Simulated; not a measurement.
## Boltzmann transport of Ga₂AsP at constant τ

Level of theory: DFT LDA, scalar-relativistic, plane waves, PAW. Settings: 420 eV plane-wave cutoff, Γ-centred 12×12×12 mesh, Gaussian smearing of 0.02 eV. No spin polarisation.

The cell, relaxed at this level:
```
CELL_PARAMETERS angstrom
1.94286 1.12171 6.34961
-1.94286 1.12171 6.34961
0.00000 -2.24342 6.34961
ATOMIC_POSITIONS crystal
Ga 0.99756 0.99756 0.99756
Ga 0.50252 0.50252 0.50252
P 0.62511 0.62511 0.62511
As 0.12480 0.12480 0.12480
```

Constant relaxation time and rigid bands. The levels are interpolated over the whole zone and filled by a Fermi function at the stated temperature, with the chemical potential set by the electron count. The Kohn–Sham gap on the mesh is 1.03 eV and isn't corrected.

Give the Seebeck coefficient (μV/K; xx, yy, zz) and the conductivity masses (m_e; principal values, sorted) at 900 K against doping (cm⁻³).

Results:

| doping | S | m* |
| --- | --- | --- |
| n 1e18 | -641 -641 -650 | both carriers |
| n 1e19 | -461 -461 -466 | 0.25 0.25 0.35 |
| n 1e20 | -278 -278 -283 | 0.27 0.27 0.37 |
| n 1e21 | -130 -130 -138 | 0.31 0.31 0.41 |
| p 1e18 | 614 614 642 | both carriers |
| p 1e19 | 445 445 485 | 0.34 0.34 0.67 |
| p 1e20 | 255 255 290 | 0.35 0.35 0.65 |
| p 1e21 | 102 102 114 | 0.41 0.41 0.60 |

Whether Ga2AsP exists in this form wasn't checked.

Cost: 1 run of about 21 core-minutes, on Oxide Virtual Turin-like Processor (Zen 5) (shared hosts).